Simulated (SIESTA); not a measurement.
**ZrSiTe in SIESTA: convergence with k mesh**

Input of the first run (k mesh 2 × 2 × 1); the others differ in this setting and in those tied to it:

The input ZrSiTe.fdf:

```
SystemName                      ZrSiTe
SystemLabel                     ZrSiTe
NumberOfSpecies                 3
NumberOfAtoms                   6
%block ChemicalSpeciesLabel
  1  52 Te
  2  40 Zr
  3  14 Si
%endblock ChemicalSpeciesLabel

LatticeConstant                 1.0 Ang
%block LatticeVectors
     3.6900000000     0.0000000000     0.0000000000
     0.0000000000     3.6900000000     0.0000000000
     0.0000000000     0.0000000000     9.5600000000
%endblock LatticeVectors
AtomicCoordinatesFormat         Fractional
%block AtomicCoordinatesAndAtomicSpecies
     0.4923490000     0.0095200000     0.3649620000  1  Te
     0.0042460000     0.4945840000     0.6349220000  1  Te
     0.5038090000    -0.0154560000     0.7661430000  2  Zr
     0.0038480000     0.5124700000     0.2234900000  2  Zr
     0.4955510000     0.5066240000    -0.0018470000  3  Si
    -0.0044480000     0.0078690000    -0.0013120000  3  Si
%endblock AtomicCoordinatesAndAtomicSpecies

%block kgrid.MonkhorstPack
    2   0   0  0.0
    0   2   0  0.0
    0   0   1  0.0
%endblock kgrid.MonkhorstPack
XC.Functional                   GGA
XC.Authors                      PBE
PAO.BasisSize                   DZP
PAO.EnergyShift                 0.002 Ry
Mesh.Cutoff                     800 Ry
OccupationFunction              FD
ElectronicTemperature           0.05 eV
MaxSCFIterations                120
SCF.MustConverge                false
SCF.Mixer.Method                Pulay
SCF.Mixer.Weight                0.25
SCF.Mixer.History               8
SCF.DM.Tolerance                5.0e-05
SCF.H.Tolerance                 1.0e-03 eV
WriteForces                     true
Charge.Mulliken                 end
```

Potentials or basis: PseudoDojo 0.4 standard (PBE files), DZP (energy shift 0.002 Ry).

Command:

```sh
$ siesta ZrSiTe.fdf > ZrSiTe.out 2>&1
```

The cell isn't the ideal one: atoms moved at random, drawn with an rms of 0.05 Å.

Hardware: 1 thread of Arm Neoverse V2, with other jobs on the host.

Task: The values tried are 2 × 2 × 1, 3 × 3 × 1, 4 × 4 × 2, 5 × 5 × 2, 6 × 6 × 3, 7 × 7 × 3, 9 × 9 × 4, loosest first. From which on does the gap on the mesh stay within 0.01 eV of the tightest run that finished?

Result: From 6 × 6 × 3 on.

```
   k mesh  energy less the tightest run, at zero smearing (meV/atom)  pressure (GPa)  largest force (eV/Å)  gap on the mesh (eV)  SCF cycles  CPU time (s)  peak memory (GiB)
2 × 2 × 1                                                     321.28            2.37                 1.081                 0.196          13           210               0.84
3 × 3 × 1                                                     -14.74            1.76                 1.740                 1.400          12           210               0.84
4 × 4 × 2                                                      21.15            2.08                 1.393                 0.093          12           220               0.84
5 × 5 × 2                                                       1.75            2.01                 1.458                 0.156          11           210               0.84
6 × 6 × 3                                                       2.56            1.93                 1.461                 0.000          12           230               0.84
7 × 7 × 3                                                       1.60            1.85                 1.413                 0.000          11           210               0.84
9 × 9 × 4                                                       0.00            1.83                 1.393                 0.000          12           240               0.84
```

Against the tightest run, the pressure stays within 0.1 GPa from 7 × 7 × 3 on. Not settled before the last step: the energy (to 1 meV/atom), the largest force (to 0.005 eV/Å). Meshes of other sizes hit other points, so gaps and Fermi surfaces needn't settle smoothly. The tightest run that finished is the yardstick and may itself not be fully converged.

Caveat, for the tightest run too: semicore shells carry a single zeta, which can move pressures by several GPa and volumes by a few percent; the basis of atomic orbitals isn't converged, which shifts pressures, moduli and gaps. Spin-orbit coupling is left out, which matters for the levels of Te.
